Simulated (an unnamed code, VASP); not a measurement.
# MoSe2: VASP beside the unnamed code

INCAR

```
ALGO = Normal
EDIFF = 1E-7
ENCUT = 520
GGA = PE
ISIF = 2
ISMEAR = -1
LASPH = True
LCHARG = False
LREAL = False
LWAVE = False
NBANDS = 64
NELM = 60
PREC = Accurate
SIGMA = 0.05
```

File KPOINTS:

```
k-points
0
Gamma
  9 9 1
```

Contents of POSCAR:

```
MoSe2
1.0
    3.3211509288      0.0000000000      0.0000000000
   -1.6605754644      2.8762010742      0.0000000000
    0.0000000000      0.0000000000     36.0444960177
Mo Se
4 8
Direct
    0.3333333333      0.6666666667      0.0944356100
    0.3333333333      0.6666666667      0.7174576900
    0.6666666667      0.3333333333      0.2825423100
    0.6666666667      0.3333333333      0.9055643900
    0.6666666667      0.3333333333      0.0485354700
    0.6666666667      0.3333333333      0.6716169100
    0.3333333333      0.6666666667      0.2366364000
    0.3333333333      0.6666666667      0.8596656100
    0.6666666667      0.3333333333      0.1403343900
    0.6666666667      0.3333333333      0.7633636000
    0.3333333333      0.6666666667      0.3283830900
    0.3333333333      0.6666666667      0.9514645300
```

File input.yaml:

```yaml
crystal:
  lattice:
    - [3.3211509288, 0.0, 0.0]
    - [-1.6605754644, 2.8762010742, 0.0]
    - [0.0, 0.0, 36.0444960177]
  atoms:
    - { symbol: Mo, position: [0.3333333333, 0.6666666667, 0.09443561] }
    - { symbol: Mo, position: [0.3333333333, 0.6666666667, 0.71745769] }
    - { symbol: Mo, position: [0.6666666667, 0.3333333333, 0.28254231] }
    - { symbol: Mo, position: [0.6666666667, 0.3333333333, 0.90556439] }
    - { symbol: Se, position: [0.6666666667, 0.3333333333, 0.04853547] }
    - { symbol: Se, position: [0.6666666667, 0.3333333333, 0.67161691] }
    - { symbol: Se, position: [0.3333333333, 0.6666666667, 0.2366364] }
    - { symbol: Se, position: [0.3333333333, 0.6666666667, 0.85966561] }
    - { symbol: Se, position: [0.6666666667, 0.3333333333, 0.14033439] }
    - { symbol: Se, position: [0.6666666667, 0.3333333333, 0.7633636] }
    - { symbol: Se, position: [0.3333333333, 0.6666666667, 0.32838309] }
    - { symbol: Se, position: [0.3333333333, 0.6666666667, 0.95146453] }
hamiltonian:
  xc: pbe
  pseudopotentials: { kind: paw }
kpoints:
  mp_grid: { grid: [9, 9, 1] }
  band_path:
    path:
      - [[0.0, 0.0, 0.0], [0.5, 0.0, 0.0], [0.3333333333, 0.3333333333, 0.0], [0.0, 0.0, 0.0], [0.0, 0.0, 0.5], [0.5, 0.0, 0.5], [0.3333333333, 0.3333333333, 0.5], [0.0, 0.0, 0.5]]
      - [[0.5, 0.0, 0.5], [0.5, 0.0, 0.0]]
      - [[0.3333333333, 0.3333333333, 0.0], [0.3333333333, 0.3333333333, 0.5]]
    npoints: 10
scf:
  occupations: { method: fermi_dirac, width: 0.05 }
  n_extra_bands: 30
output:
  forces: true
  stress: true
  eigenvalues: true
  fatbands: false
  write_density: true
  write_potential: true
  elf: true
  volumetric_format: npy
```

Alike in both runs: functional PBE; k mesh 9 × 9 × 1; occupations fermi-dirac, width 0.05 eV; no spin polarisation.

|  | VASP | unnamed code |
| --- | --- | --- |
| version | VASP 6.6.1 | unnamed code |
| potentials or method | VASP PAW PBE potentials, release 64 (Mo_sv, Se) | unnamed-code PAW |
| plane-wave cutoff (eV) | 520 | 420 |
| valence electrons in the cell | 104 | 184 |
| task | single point | band structure |

The unnamed code gave:

```
gap on the k mesh at the Fermi level (eV) : 1.18
least direct gap on the mesh (eV)         : 1.39
rms of the force components (eV/Å)        : 0.103
```

Problem. What did VASP give for the same quantities?

Solution. gap on the k mesh at the Fermi level (eV): 1.18; least direct gap on the mesh (eV): 1.39; rms of the force components (eV/Å): 0.119.

Atom by atom the forces differ by 0.016 eV/Å (rms over components). The two sets of potentials don't hold the same shells in valence.

A hybrid or GW would open this gap; PBE tends to underestimate it.

Time and hardware:

- unnamed code: 53 s of wall time on 4 threads of an Intel Xeon at 2.7 GHz, started by `dft run input.yaml --threads 4 --pin off --max-ram 11264MiB --backend cpu --events-out ev --progress --plain --runs-dir out`.

Each time is that of a single run on a shared host, so it is rough. A run may also have computed things that aren't shown. The unnamed code was a development build.
